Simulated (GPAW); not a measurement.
Here is a GPAW 26.7.0 calculation.

Contents of run.py:

```python
import numpy as np
from ase import Atoms
from ase.dft.bandgap import bandgap
from ase.io import write
from gpaw import GPAW, PW
from gpaw.response.df import DielectricFunction

atoms = Atoms(['Ba', 'C', 'C'],
              cell=[[-2.203521, 2.203521, 3.634493],
                    [2.203521, -2.203521, 3.634493],
                    [2.203521, 2.203521, -3.634493]],
              scaled_positions=[[0.0, 0.0, 0.0],
                                [0.412992, 0.412992, 0.0],
                                [0.587008, 0.587008, 0.0]],
              pbc=True)

calc = GPAW(mode=PW(600),
            xc='LDA',
            kpts={'size': (7, 7, 7), 'gamma': True},
            occupations={'name': 'fermi-dirac', 'width': 0.001},
            nbands=19,
            convergence={'density': 1e-06},
            maxiter=150,
            txt='gpaw.txt')
atoms.calc = calc
energy = atoms.get_potential_energy()
calc.write('gs.gpw')
write('result.traj', atoms)
print(f'Energy: {energy:.6f} eV')
print('Fermi level:', round(calc.get_fermi_level(), 4), 'eV')
print(f'Gap: {bandgap(calc)[0]:.4f} eV, direct: {bandgap(calc, direct=True)[0]:.4f} eV')

for size in [(11, 11, 11), (15, 15, 15)]:
    name = 'x'.join(str(n) for n in size)
    dense = calc.fixed_density(kpts={'size': size, 'gamma': True},
                               nbands=45, convergence={'bands': 39, 'eigenstates': 1e-7},
                               update_fermi_level=True, txt=f'dense-{name}.txt')
    dense.write(f'{name}.gpw', mode='all')
    df = DielectricFunction(f'{name}.gpw', frequencies=np.array([0.0]), hilbert=False, eta=0.001,
                            ecut=80, nbands=39, intraband=False, txt=f'df-{name}.txt')
    for xc in ['RPA', 'LR0.3', 'ALDA_X']:
        for direction in ['x', 'y', 'z', [0, 1, 1], [1, 0, 1], [1, 1, 0]]:
            e0, e = df.get_macroscopic_dielectric_constant(xc=xc, direction=direction)
            print(f'{name} {xc} {direction}: {e0:.4f} without, {e:.4f} with local fields')
```

Potentials or basis: the program's PAW data sets (release 1.2.1) made for this functional, pw.

Command:

```console
$ OMP_NUM_THREADS=1 python run.py
```

(1) Predict the electronic dielectric tensor (diagonal).

(2) Predict the band gap on the k mesh.

Answers

(1) 3.21, 3.21, 3.71.

(2) 1.53 eV, indirect (least direct gap 2.28 eV).

Caveat: the long-wavelength limit can be off by a per cent or two; spin-orbit coupling is left out, which moves the levels of the heavy elements; an odd mesh through Γ misses points on the zone boundary, where band edges often lie.

Time and hardware: the GPAW run behind this (3 atoms in its input) took 18 min (wall time) on one thread of Arm Neoverse V2. The host was shared, so the time is rough.
